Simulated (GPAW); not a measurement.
A run of GPAW 26.7.0:

File run.py:

```python
from ase.calculators.mixing import SumCalculator
from ase.eos import EquationOfState
from ase.io import Trajectory
from ase.spacegroup import crystal
from ase.units import GPa
from dftd4.ase import DFTD4
from gpaw import GPAW, PW

# Si 4a
# C 4c
atoms = crystal(['Si', 'C'],
                basis=[[0.0, 0.0, 0.0],
                       [0.25, 0.25, 0.25]],
                spacegroup=216, setting=1,  # F-43m
                cellpar=[4.358, 4.358, 4.358, 90.0, 90.0, 90.0],
                primitive_cell=True)

traj = Trajectory('eos.traj', 'w')
volumes, energies = [], []
for x in [0.94, 0.96, 0.98, 1.0, 1.02, 1.04, 1.06]:
    a = atoms.copy()
    a.set_cell(atoms.cell * x**(1 / 3), scale_atoms=True)
    calc = GPAW(mode=PW(800),
                xc='PBE',
                kpts={'size': (10, 10, 10), 'gamma': True},
                occupations={'name': 'fermi-dirac', 'width': 0.05},
                nbands=11,
                convergence={'density': 1e-05, 'energy': 1e-05},
                maxiter=150,
                txt=f'eos-{x:.2f}.txt')
    a.calc = SumCalculator([calc, DFTD4(method='pbe')])
    energies.append(a.get_potential_energy())
    volumes.append(a.get_volume())
    p = -a.get_stress()[:3].mean() / GPa
    calc.write(f'eos-{x:.2f}.gpw')
    traj.write(a)
    print(f'{x:.2f} {volumes[-1]:10.4f} A^3 {energies[-1]:14.6f} eV {p:9.3f} GPa', flush=True)

v0, e0, B = EquationOfState(volumes, energies, eos='birchmurnaghan').fit()
print(f'V0 = {v0:.4f} A^3, E0 = {e0:.6f} eV, B0 = {B / GPa:.2f} GPa')
```

Potentials or basis: GPAW PAW data sets (gpaw-data 1.2.1), pw.

Launch:

```sh
$ OMP_NUM_THREADS=1 python run.py
```

Hardware: 1 thread of Arm Neoverse V2 (shared host).

**Question.** How long does it take, and how much memory?

**Answer.** It took 72 s on 1 thread of Arm Neoverse V2, on a shared host, peak memory 0.23 GiB. Counts: scf iterations 63, plane waves 1034, bands 11, k points 47.
